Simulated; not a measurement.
## In2Pt: computed properties

Theory: DFT r2SCAN, scalar-relativistic, plane waves, PAW.

Settings: cutoff 500 eV, Γ-centred mesh 12×12×12 on the computed 3-atom cell, Gaussian smearing of 0.10 eV; no spin polarisation.

The structure is relaxed at this level of theory with its symmetry kept. Whether it is the stable form of this composition wasn't checked.

```cif
data_structure
_symmetry_space_group_name_H-M 'Fm-3m'
_symmetry_Int_Tables_number 225
_cell_length_a 6.4043
_cell_length_b 6.4043
_cell_length_c 6.4043
_cell_angle_alpha 90.000
_cell_angle_beta 90.000
_cell_angle_gamma 90.000
_cell_volume 262.67
loop_
_atom_site_label
_atom_site_type_symbol
_atom_site_symmetry_multiplicity
_atom_site_Wyckoff_symbol
_atom_site_fract_x
_atom_site_fract_y
_atom_site_fract_z
_atom_site_occupancy
In1 In 8 c 0.25000 0.75000 0.75000 1
Pt1 Pt 4 a 0.00000 0.00000 0.00000 1
```

```json
{
  "Space group": "Fm-3m (No. 225)",
  "Volume per atom": "21.89 Å³",
  "Formation energy from the elements' standard states (uncorrected)": "-0.607 eV/atom",
  "Generalised Kohn–Sham band gap": "none (metal)",
  "Density of states at the Fermi level": "1.11 states/eV per cell",
  "Löwdin character within 0.5 eV of the Fermi level": "In 5p 62 %, Pt 5d 19 %, In 5s 12 %, unprojected 4 %",
  "Bulk modulus": "108 GPa",
  "Its pressure derivative": "5.1",
  "Bader charges (e)": "In (2 in the cell) 0.67, Pt (1 in the cell) -1.35"
}
```

Spin-orbit coupling is left out, which matters for the bands of heavy elements.

Time and hardware: 8 of the runs behind this took 7.5 to 90 s of wall time each (median 19 s), on one thread of Arm Neoverse V1 (where recorded). For example: r2SCAN single point (5 runs), 17 to 73 s each; r2SCAN cell relaxation, 90 s. Each time covers all that its run computed. Some hosts were shared with other jobs. The program was a development build.
